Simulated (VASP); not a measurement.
The system is HfRu.

```
Hf Ru
1.0
     3.22513    0.00000    0.00000
     0.00000    3.22513    0.00000
     0.00000    0.00000    3.22513
Hf Ru
1 1
Direct
  0.00000 0.00000 0.00000
  0.50000 0.50000 0.50000
```

The cell comes from a database or a generator and needn't be the stable form of this composition.

- Program: VASP 6.6.1
- Task: relaxation of cell and atoms
- Functional: PBE
- Potentials or basis: VASP PAW PBE potentials, release 64 (Hf_pv, Ru_pv)
- Cutoff: 600 eV
- k mesh: 6 × 6 × 6
- Occupations: gaussian, width 0.1 eV
- Spin: no spin polarisation

At the start: pressure 3.6 GPa; volume 16.77 Å³/atom.

**Question.** Where does the relaxation end?

**Answer.** Over 3 steps the energy falls by 3.3 meV/atom and the volume is 17.07 Å³/atom (+1.8 %); space group Pm-3m (No. 221, to 0.05 Å).

Step by step:
```
step  energy change (eV)  largest force (eV/Å)  pressure (GPa)  volume (Å³)
   1              0.0000                0.0000            3.60        33.55
   2              0.0206                0.0000           -6.63        35.41
   3             -0.0066                0.0000           -0.04        34.15
```

Final structure:
```yaml
crystal:
  lattice:
    - [3.24433, 0.00000, 0.00000]
    - [0.00000, 3.24433, 0.00000]
    - [0.00000, 0.00000, 3.24433]
  atoms:
    - { symbol: Hf, position: [0.00000, 0.00000, 0.00000] }
    - { symbol: Ru, position: [0.50000, 0.50000, 0.50000] }
```

Timing: the PBE cell relaxation behind this (2 atoms in its input) took 21 s of wall time on one MPI rank of AMD EPYC 9R14 (Zen 4). Command: `mpirun -np 1 vasp_std > vasp.out`. The host was shared, so the time is rough.
